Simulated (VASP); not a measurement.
Input of a VASP 6.6.1 run:

File INCAR:

```
SYSTEM = Si
  ALGO = Normal
  EDIFF = 1E-6
  ENCUT = 520
  GGA = PE
  ISIF = 2
  ISMEAR = 0
  LASPH = .TRUE.
  LCHARG = .FALSE.
  LORBIT = 10
  LREAL = .FALSE.
  LWAVE = .FALSE.
  NELM = 80
  PREC = Accurate
  SIGMA = 0.02
```

KPOINTS

```
k-points
0
G
  11 10 6
  0 0 0
```

The input POSCAR:

```
Si
1.0
    0.0000000000      0.0000000000      2.4663543900
    2.6205428100      0.0000000000      0.0000000000
    0.0000000000      4.5389133000      0.0000000000
Si
2
Direct
    0.8650043700      0.0204068500      0.9092805900
    0.1349956300      0.4795931500      0.5907194100
```

Potentials or basis: VASP PAW PBE potentials, release 64 (Si).

The run is started by

```console
$ cat potpaw_PBE.64/Si/POTCAR > POTCAR
$ mpirun -np 1 vasp_std > vasp.out
```

Task: Predict the largest force.

Result: 8.110 eV/Å.

Task: Estimate the pressure.

Result: 42.6 GPa.

Task: What does it give for the band gap on the k mesh?

Result: None (metal or under the smearing width).

Forces on the atoms (eV/Å):
```
Si  -1.517  7.675 -2.139
Si   1.517 -7.675  2.139
```

Caveat: the pressure on the cell as given is tens of GPa; forces of over 1 eV/Å show positions far from the minimum, so gaps and moduli don't describe the material at rest.

Cost: the VASP run behind this (2 atoms in its input) took 64 s (wall time) on one MPI rank of Intel Xeon Platinum 8259CL (Skylake/Cascade Lake). The host was shared with other jobs.
